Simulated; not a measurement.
# BaF2 (Frankdicksonite) (Fm-3m): settings compared

Aim: see how the results for BaF2 (Frankdicksonite) move with the level of theory and the settings. Levels: RPBE+D3(BJ), RPBE+D4, revPBE+D3(BJ). Tasks: relaxation of cell and atoms.

All numbers are computed with an electronic-structure code; they aren't measurements. Logs are shortened: lines on timing, memory, paths and dates and some standing lists are left out, and cuts for length are marked.

**1. Starting point**

Symmetry: Fm-3m, No. 225, cubic system. Conventional cell: a = 6.200 Å, b = 6.200 Å, c = 6.200 Å, α = 90.00°, β = 90.00°, γ = 90.00°. Around Ba (site symmetry m-3m) lie 8 F at 2.68 Å. Around F (site symmetry -43m) lie 4 Ba at 2.68 Å.

**2. Relaxation of cell and atoms, RPBE+D3(BJ)**

Input file input.yaml:

```yaml
crystal:
  lattice:
    - [0.0, 3.10005, 3.10005]
    - [3.10005, 0.0, 3.10005]
    - [3.10005, 3.10005, 0.0]
  atoms:
    - { symbol: Ba, position: [0.0, 0.0, 0.0] }
    - { symbol: F, position: [0.75, 0.75, 0.75] }
    - { symbol: F, position: [0.25, 0.25, 0.25] }
hamiltonian:
  xc: rpbe
  pseudopotentials: { kind: paw }
  dispersion: d3bj
kpoints:
  mp_grid: { grid: [8, 8, 8] }
scf:
  occupations: { method: fermi_dirac, width: 0.05 }
output:
  forces: true
  stress: true
relax:
  f_tol: 0.01
  max_steps: 40
  cell: { stress_tol: 0.05 }
```

Potentials or basis: built-in PAW.

Run with:

```
$ dft run input.yaml --threads 2 --pin off --max-ram 5632MiB --backend cpu --events-out ev --progress --plain --runs-dir out
```

The program printed:

```text
Warning: RAYON_NUM_THREADS=2 ignored (pool sized by the plan → 2); use --threads N
Engine: dft, aarch64-unknown-linux-gnu
Pseudopotentials: kind: paw
Pseudopotential: Ba, paw, valence charge 10, recommended cutoff 420 eV (normal), Ba.paw
Pseudopotential: F, paw, valence charge 7, recommended cutoff 420 eV (normal), F.paw
Functional definition: RPBE
  parameter kappa = 0.804
  parameter beta = 0.06672455060314922
  exchange = rpbe_x(kappa = kappa, mu = beta*pi^2/3)
  correlation = pbe_c(beta = beta)
Crystal: 3 atoms, lattice volume = 59.585 Å³
Basis set: ecut = 420 eV, 1211 PW (Γ), exchange–correlation on 60×60×60 points (8 copies of the dense FFT grid, shifted against one another)
Bands: 16, of which v1, the nominal top of the filled ones, is band 12 counted from 1 (11 counted from 0)
Symmetry: 48 space group operations
Space group: Fm-3m (ITA 225), of the structure as read, at distance tolerance 3.9e-5 Å
k-points: 29 of 512
Non-local potential: Ba, projectors of the file, l = 0: 3, l = 1: 2, l = 2: 2, l = 3: 2
Non-local potential: F, projectors of the file, l = 0: 2, l = 1: 2, l = 2: 1
PAW form: soft (Blöchl's): semilocal exchange-correlation on the pseudo side does not see the compensation charge
PAW frozen core: Ba, regenerated for the run's functional, and the local potential with it (the file was generated under x = pbe(κ = 0.804, μ = 0.2195149727645171), c = pbe(β = 0.06672455060314922))
PAW frozen core: F, regenerated for the run's functional, and the local potential with it (the file was generated under x = pbe(κ = 0.804, μ = 0.2195149727645171), c = pbe(β = 0.06672455060314922))
PAW one-centre angular grid: Ba, 194 points (default); XC on 64 Gauss nodes
PAW one-centre angular grid: F, 110 points (default); XC on 64 Gauss nodes
Initial density: superposition of atomic densities (neutral atoms: chi_scale 0, normalization atom), corrected by the library's trained network
Initial wavefunctions: pseudopotential atomic-orbital guess
Functional: x = rpbe, c = pbe(β = 0.06672455060314922)
SCF iter   1: F=—  HF=-7588.543538 eV  |F-HF|=—  |Δ(HF+E_count)|=         —  Δρ=4.86e-3  dr2=1.38e-2  ethr=1.77e-3  ⟨swp⟩=7.7  Hψ=3242  notcnv=0
preconditioner: auto → none  [insulator: Δε(μ)=7.208 eV  Ē_g=16.947 eV  σ=0.050 eV  W_gap=1.00  n_scr=14 (ndim 8)  ℏωp=23.6 eV  f_vac=0.138  D(μ)=0.00/eV (n_scr^D=0)  ε∞_Penn≈2.9]
SCF iter   2: F=—  HF=-7588.543210 eV  |F-HF|=—  |Δ(HF+E_count)|=   3.27e-4  Δρ=4.17e-3  dr2=4.96e-3  ethr=5.75e-5  ⟨swp⟩=2.1  Hψ=1131  notcnv=0
SCF iter   3: F=—  HF=-7588.541891 eV  |F-HF|=—  |Δ(HF+E_count)|=   1.32e-3  Δρ=9.70e-4  dr2=3.25e-4  ethr=2.07e-5  ⟨swp⟩=2.0  Hψ=714  notcnv=0
SCF iter   4: F=—  HF=-7588.542007 eV  |F-HF|=—  |Δ(HF+E_count)|=   1.16e-4  Δρ=2.13e-4  dr2=2.77e-5  ethr=1.35e-6  ⟨swp⟩=2.6  Hψ=795  notcnv=0
SCF iter   5: F=—  HF=-7588.542139 eV  |F-HF|=—  |Δ(HF+E_count)|=   1.31e-4  Δρ=2.61e-5  dr2=2.61e-7  ethr=1.16e-7  ⟨swp⟩=3.0  Hψ=779  notcnv=0
SCF iter   6: F=-7588.542139 eV  HF=-7588.542139 eV  |F-HF|=2.69e-8  |Δ(HF+E_count)|=   9.75e-8  Δρ=6.24e-6  dr2=1.41e-8  ethr=4.17e-10  ⟨swp⟩=4.9  Hψ=1718  notcnv=0
SCF 1 converged in 6 iterations: F = -7588.542139 eV  dr2 = 1.41e-8
relax step   1: F+E_penalty+E_count = -7588.54213893 eV  Δ(F+E_penalty+E_count) = +0.000e0 eV  max|allowed force component| = 7.324e-18 eV/Å  Δτ_max = 0.0000 Å  P = -6.047 GPa  Ω = 59.585 Å³  (6 SCF iters, dr2 threshold 1.00e-7 eV, accepted)
Crystal: 3 atoms, lattice volume = 51.289 Å³
Basis set: ecut = 420 eV, 965 PW (Γ), exchange–correlation on 60×60×60 points (8 copies of the dense FFT grid, shifted against one another)
Initial density: handed on by an earlier stage of this run
Initial wavefunctions: those handed on with the density
iter 1 solved again at ethr=2.57e-4 eV; its pass at ethr=3.10e-3 eV (dr2=6.16e-2 eV) is discarded
SCF iter   1: F=—  HF=-7588.649819 eV  |F-HF|=—  |Δ(HF+E_count)|=         —  Δρ=8.99e-3  dr2=6.14e-2  ethr=2.57e-4  ⟨swp⟩=1.0  Hψ=3763  notcnv=0
preconditioner: auto → none  [insulator: Δε(μ)=7.421 eV  Ē_g=17.464 eV  σ=0.050 eV  W_gap=1.00  n_scr=14 (ndim 8)  ℏωp=25.4 eV  f_vac=0.095  D(μ)=0.00/eV (n_scr^D=0)  ε∞_Penn≈3.1]
SCF iter   2: F=—  HF=-7588.642860 eV  |F-HF|=—  |Δ(HF+E_count)|=   6.96e-3  Δρ=8.09e-3  dr2=1.69e-2  ethr=2.56e-4  ⟨swp⟩=3.4  Hψ=982  notcnv=0
SCF iter   3: F=—  HF=-7588.642494 eV  |F-HF|=—  |Δ(HF+E_count)|=   3.65e-4  Δρ=2.08e-3  dr2=2.22e-3  ethr=7.02e-5  ⟨swp⟩=2.3  Hψ=1022  notcnv=0
SCF iter   4: F=—  HF=-7588.644195 eV  |F-HF|=—  |Δ(HF+E_count)|=   1.70e-3  Δρ=6.80e-4  dr2=2.27e-4  ethr=9.26e-6  ⟨swp⟩=2.5  Hψ=778  notcnv=0
SCF iter   5: F=—  HF=-7588.644555 eV  |F-HF|=—  |Δ(HF+E_count)|=   3.60e-4  Δρ=9.99e-5  dr2=3.92e-6  ethr=9.46e-7  ⟨swp⟩=2.1  Hψ=800  notcnv=0
SCF iter   6: F=-7588.644565 eV  HF=-7588.644564 eV  |F-HF|=2.25e-7  |Δ(HF+E_count)|=   9.07e-6  Δρ=1.12e-5  dr2=3.82e-8  ethr=1.25e-9  ⟨swp⟩=3.2  Hψ=2040  notcnv=0
SCF 2 converged in 6 iterations: F = -7588.644565 eV  dr2 = 3.82e-8
relax step   2: F+E_penalty+E_count = -7588.64456456 eV  Δ(F+E_penalty+E_count) = -1.024e-1 eV  max|allowed force component| = 7.864e-17 eV/Å  Δτ_max = 0.0000 Å  P = +4.202 GPa  Ω = 51.289 Å³  energy of the carried Pulay correction = +1.845e-2 eV  (6 SCF iters, dr2 threshold 3.00e-7 eV, accepted)
Crystal: 3 atoms, lattice volume = 54.393 Å³
[... 28 lines left out ...]
SCF iter   5: F=-7588.671262 eV  HF=-7588.671262 eV  |F-HF|=4.43e-10  |Δ(HF+E_count)|=   6.77e-9  Δρ=1.23e-6  dr2=8.40e-10  ethr=3.41e-11  ⟨swp⟩=4.0  Hψ=1623  notcnv=0
SCF 5 converged in 5 iterations: F = -7588.671262 eV  dr2 = 8.40e-10
relax step   5: F+E_penalty+E_count = -7588.67126243 eV  Δ(F+E_penalty+E_count) = -9.866e-5 eV  max|allowed force component| = 5.474e-17 eV/Å  Δτ_max = 0.0000 Å  P = -0.002 GPa  Ω = 53.914 Å³  energy of the carried Pulay correction = +1.232e-2 eV  (5 SCF iters, dr2 threshold 8.17e-9 eV, accepted)
Initial wavefunctions: pseudopotential atomic-orbital guess (no wavefunctions were taken with the density)
iter 1 solved again at ethr=4.54e-7 eV; its pass at ethr=3.10e-3 eV (dr2=1.09e-4 eV) is discarded
SCF iter   1: F=—  HF=-7588.665122 eV  |F-HF|=—  |Δ(HF+E_count)|=         —  Δρ=5.31e-4  dr2=2.13e-5  ethr=4.54e-7  ⟨swp⟩=2.2  Hψ=4199  notcnv=0
preconditioner: auto → none  [insulator: Δε(μ)=7.599 eV  Ē_g=17.375 eV  σ=0.050 eV  W_gap=1.00  n_scr=14 (ndim 8)  ℏωp=24.8 eV  f_vac=0.128  D(μ)=0.00/eV (n_scr^D=0)  ε∞_Penn≈3.0]
SCF iter   2: F=—  HF=-7588.665252 eV  |F-HF|=—  |Δ(HF+E_count)|=   1.30e-4  Δρ=2.31e-4  dr2=8.12e-6  ethr=8.86e-8  ⟨swp⟩=2.0  Hψ=783  notcnv=0
SCF iter   3: F=—  HF=-7588.665257 eV  |F-HF|=—  |Δ(HF+E_count)|=   5.38e-6  Δρ=1.26e-4  dr2=1.63e-6  ethr=3.38e-8  ⟨swp⟩=2.0  Hψ=638  notcnv=0
SCF iter   4: F=—  HF=-7588.665260 eV  |F-HF|=—  |Δ(HF+E_count)|=   2.20e-6  Δρ=1.05e-5  dr2=1.54e-8  ethr=6.79e-9  ⟨swp⟩=2.0  Hψ=784  notcnv=0
SCF iter   5: F=—  HF=-7588.665260 eV  |F-HF|=—  |Δ(HF+E_count)|=   2.95e-8  Δρ=1.40e-6  dr2=2.69e-10  ethr=6.43e-11  ⟨swp⟩=2.0  Hψ=802  notcnv=0
SCF iter   6: F=-7588.665260 eV  HF=-7588.665260 eV  |F-HF|=1.36e-11  |Δ(HF+E_count)|=   1.01e-9  Δρ=1.04e-7  dr2=2.39e-12  ethr=1.00e-12  ⟨swp⟩=6.0  Hψ=2228  notcnv=0
SCF 6 converged in 6 iterations: F = -7588.665260 eV  dr2 = 2.39e-12
relax step   6: F+E_penalty+E_count = -7588.66525968 eV  Δ(F+E_penalty+E_count) = +6.003e-3 eV  max|allowed force component| = 4.549e-17 eV/Å  Δτ_max = 0.0000 Å  P = -0.315 GPa  Ω = 53.914 Å³  stress off target by 3.15e-1 GPa  SCF on the basis re-selected at this cell (its energy is not comparable with the rows above)  (6 SCF iters)
basis re-selected at this cell: Δ(F+E_penalty+E_count) = +6.003e-3 eV, ΔP = -0.313 GPa vs the last step (what re-selecting the basis moved, of the pressure what is left beyond the Pulay correction that the steps carried, after the strain that the cell walked since its last selection, with what the two solves' SCF thresholds leave and, on support functions, any second-order correction that the steps lacked; it is no measure of the basis error at this ecutwfc). This SCF's stress stands 3.15e-1 GPa from its target on what of the cell is left free (relax.cell.stress_tol is 5.00e-2 GPa) and its largest allowed force component is 4.55e-17 eV/Å (relax.f_tol is 1.00e-2 eV/Å): not within both, so this SCF does not close the relaxation
Crystal: 3 atoms, lattice volume = 53.686 Å³
iter 1 solved again at ethr=1.92e-7 eV; its pass at ethr=3.10e-3 eV (dr2=4.62e-5 eV) is discarded
SCF iter   1: F=—  HF=-7588.665890 eV  |F-HF|=—  |Δ(HF+E_count)|=         —  Δρ=2.44e-4  dr2=4.96e-5  ethr=1.92e-7  ⟨swp⟩=2.0  Hψ=3201  notcnv=0
preconditioner: auto → none  [insulator: Δε(μ)=7.613 eV  Ē_g=17.393 eV  σ=0.050 eV  W_gap=1.00  n_scr=14 (ndim 8)  ℏωp=24.8 eV  f_vac=0.128  D(μ)=0.00/eV (n_scr^D=0)  ε∞_Penn≈3.0]
SCF iter   2: F=—  HF=-7588.665987 eV  |F-HF|=—  |Δ(HF+E_count)|=   9.76e-5  Δρ=2.18e-4  dr2=1.27e-5  ethr=1.92e-7  ⟨swp⟩=2.2  Hψ=730  notcnv=0
SCF iter   3: F=—  HF=-7588.665986 eV  |F-HF|=—  |Δ(HF+E_count)|=   1.58e-6  Δρ=6.27e-5  dr2=2.08e-6  ethr=5.29e-8  ⟨swp⟩=2.2  Hψ=767  notcnv=0
SCF iter   4: F=—  HF=-7588.665986 eV  |F-HF|=—  |Δ(HF+E_count)|=   1.73e-7  Δρ=2.48e-5  dr2=3.63e-7  ethr=8.69e-9  ⟨swp⟩=2.4  Hψ=672  notcnv=0
SCF iter   5: F=-7588.665986 eV  HF=-7588.665986 eV  |F-HF|=5.29e-9  |Δ(HF+E_count)|=   8.12e-8  Δρ=5.53e-6  dr2=1.68e-8  ethr=1.03e-9  ⟨swp⟩=4.0  Hψ=1612  notcnv=0
SCF 7 converged in 5 iterations: F = -7588.665986 eV  dr2 = 1.68e-8
relax step   7: F+E_penalty+E_count = -7588.66598616 eV  Δ(F+E_penalty+E_count) = -7.265e-4 eV  max|allowed force component| = 3.855e-17 eV/Å  Δτ_max = 0.0000 Å  P = +0.015 GPa  Ω = 53.686 Å³  energy of the carried Pulay correction = +5.116e-4 eV  (5 SCF iters, dr2 threshold 2.48e-7 eV, accepted)
iter 1 solved again at ethr=5.36e-7 eV; its pass at ethr=3.10e-3 eV (dr2=1.29e-4 eV) is discarded
SCF iter   1: F=—  HF=-7588.665368 eV  |F-HF|=—  |Δ(HF+E_count)|=         —  Δρ=3.46e-5  dr2=1.17e-7  ethr=5.36e-7  ⟨swp⟩=2.2  Hψ=4214  notcnv=0
eigensolver tolerance schedule: the retry pair's looser diagonalisation over-reported the residual by 1095.11 of it (diagonalisation noise at 0.23 of the residual, at the tolerance the schedule requests for it); recorded, not acted on — ethr = c·dr2/N_el stays at c = 1.0e-1
preconditioner: auto → none  [insulator: Δε(μ)=7.618 eV  Ē_g=17.396 eV  σ=0.050 eV  W_gap=1.00  n_scr=14 (ndim 8)  ℏωp=24.8 eV  f_vac=0.128  D(μ)=0.00/eV (n_scr^D=0)  ε∞_Penn≈3.0]
SCF iter   2: F=—  HF=-7588.665477 eV  |F-HF|=—  |Δ(HF+E_count)|=   1.09e-4  Δρ=1.45e-5  dr2=4.41e-8  ethr=4.89e-10  ⟨swp⟩=2.5  Hψ=826  notcnv=0
SCF iter   3: F=—  HF=-7588.665477 eV  |F-HF|=—  |Δ(HF+E_count)|=   2.02e-8  Δρ=8.17e-6  dr2=6.53e-9  ethr=1.84e-10  ⟨swp⟩=2.0  Hψ=642  notcnv=0
SCF iter   4: F=—  HF=-7588.665477 eV  |F-HF|=—  |Δ(HF+E_count)|=   9.47e-9  Δρ=8.19e-7  dr2=1.28e-10  ethr=2.72e-11  ⟨swp⟩=2.0  Hψ=783  notcnv=0
SCF iter   5: F=-7588.665477 eV  HF=-7588.665477 eV  |F-HF|=3.64e-11  |Δ(HF+E_count)|=  1.68e-10  Δρ=2.54e-7  dr2=1.07e-11  ethr=1.00e-12  ⟨swp⟩=6.0  Hψ=2205  notcnv=0
SCF 8 converged in 5 iterations: F = -7588.665477 eV  dr2 = 1.07e-11
relax step   8: F+E_penalty+E_count = -7588.66547684 eV  Δ(F+E_penalty+E_count) = +5.093e-4 eV  max|allowed force component| = 3.392e-17 eV/Å  Δτ_max = 0.0000 Å  P = -0.001 GPa  Ω = 53.686 Å³  stress off target by 6.91e-4 GPa  SCF on the basis re-selected at this cell (its energy is not comparable with the rows above)  (5 SCF iters)
basis re-selected at this cell: Δ(F+E_penalty+E_count) = +5.093e-4 eV, ΔP = -0.015 GPa vs the last step (what re-selecting the basis moved, of the pressure what is left beyond the Pulay correction that the steps carried, after the strain that the cell walked since its last selection, with what the two solves' SCF thresholds leave and, on support functions, any second-order correction that the steps lacked; it is no measure of the basis error at this ecutwfc). This SCF's stress stands 6.91e-4 GPa from its target on what of the cell is left free (relax.cell.stress_tol is 5.00e-2 GPa) and its largest allowed force component is 3.39e-17 eV/Å (relax.f_tol is 1.00e-2 eV/Å): within both
SCF converged after 5 iterations
Free energy (F): -7588.665477 eV
Harris-Foulkes:  -7588.665477 eV  (|F-HF|=3.64e-11)
Internal energy: -7588.665477 eV  (E = F + TS)
E sigma→0 (E₀):  -7588.665477 eV
Fermi energy:    8.261029 eV
--- Per-component energies (eV) ---
  E_band       = -72.843197
  E_kinetic    = 589.829657
  E_local      = -1477.522317  (includes V_loc(G=0)·N_el)
  E_nonlocal   = 201.519766
  E_hartree    = 562.763891
  E_xc         = -333.180221
  E_vxc        = -345.805841  (∫ρ·V_xc dr)
  E_paw        = -5639.322140  (= ΣΔE_a)
  E_vpaw       = -166.396358  (= ΣTr[D̂ρ^β])
  E_aug_tail   = 0.004119  (compensation charges beyond the density's cutoff)
  E_ewald      = -1489.825860
  E_disp       = -2.836806  (pairwise vdW)
  E_core_change = -0.095565  (= ΣΔE_core)
  E_smearing   = -0.000000  (= −TS)
  E_closure    = 0.000000  (closes the sum)
  Σ components = -7588.665477   (vs F -7588.665477, Δ=0.00e0)
--- Forces (eV/Å), atoms counted from 1 ---
  atom   1  Ba    -0.00000000     0.00000000     0.00000000
  atom   2  F      0.00000000    -0.00000000    -0.00000000
  atom   3  F     -0.00000000     0.00000000     0.00000000
  max |Σ_I F_I| component: 1.39e-17 eV/Å
--- Stress (GPa, compression-positive) ---
       -0.000691      -0.000000      -0.000000
       -0.000000      -0.000691      -0.000000
       -0.000000      -0.000000      -0.000691
  P = ⅓ Tr σ = -0.0007 GPa (-0.007 kbar)
--- Relaxed structure (6 steps of the walk, 6 accepted, 2 SCFs on fresh bases) ---
  F+E_penalty+E_count = -7588.66547684 eV   max|allowed force component| = 3.392e-17 eV/Å   (the final SCF, on the basis selected at the relaxed cell)
  cell:  # Å, volume = 53.6857 Å³
    - [2.4648862212507566e-33, 2.9941681116345293, 2.9941681116345293]
    - [2.9941681116345293, -4.139989780102811e-34, 2.9941681116345293]
    - [2.9941681116345293, 2.9941681116345293, -5.350140634540369e-34]
  atoms:
    - { symbol: Ba, position: [-2.6281034440031198e-33, 2.354361768305752e-33, 2.389523228619913e-33] }
    - { symbol: F, position: [0.75, 0.75, 0.75] }
    - { symbol: F, position: [0.25, 0.25, 0.25] }
```

It took 6.8 s on 2 threads of Arm Neoverse V1, shared host; peak memory 0.33 GiB.

What came out:

```
Free energy                            : -7588.6655 eV
Relaxed volume                         : 17.90 Å³/atom
Relaxed cell                           : a = 4.234 Å, b = 4.234 Å, c = 4.234 Å, α = 60.00°, β = 60.00°, γ = 60.00°
Space group after relaxing (to 0.05 Å) : Fm-3m (No. 225)
Energy gained by relaxing              : 41.1 meV/atom
Ionic steps                            : 8
Pressure after relaxing                : 0.0 GPa
Band gap on the k mesh                 : 7.62 eV
```

Step by step:
```
step  energy change (eV)  largest force (eV/Å)  volume (Å³)
   1              0.0000                0.0000        59.58
   2             -0.1024                0.0000        51.29
   3             -0.1270                0.0000        54.39
   4             -0.1290                0.0000        53.95
   5             -0.1291                0.0000        53.91
   6             -0.1231                0.0000        53.91
   7             -0.1238                0.0000        53.69
   8             -0.1233                0.0000        53.69
```

Final structure:
```cif
data_structure
_symmetry_space_group_name_H-M 'P 1'
_symmetry_Int_Tables_number 1
_cell_length_a 4.2344
_cell_length_b 4.2344
_cell_length_c 4.2344
_cell_angle_alpha 60.000
_cell_angle_beta 60.000
_cell_angle_gamma 60.000
_cell_volume 53.69
loop_
_atom_site_label
_atom_site_type_symbol
_atom_site_fract_x
_atom_site_fract_y
_atom_site_fract_z
_atom_site_occupancy
Ba1 Ba 0.00000 0.00000 0.00000 1
F1 F 0.75000 0.75000 0.75000 1
F2 F 0.25000 0.25000 0.25000 1
```

Caveat: the plane-wave basis is chosen anew once the cell has moved, so the energies of steps on either side of that aren't comparable; the pressure holds a Pulay correction of +0.4 GPa for the finite cutoff; spin-orbit coupling is left out, which moves the levels of the heavy elements; the PAW data sets come from PBE, with cores solved anew for the run's functional, which leaves a small shift of forces and pressure.

(Continued in part 2 of 2.)
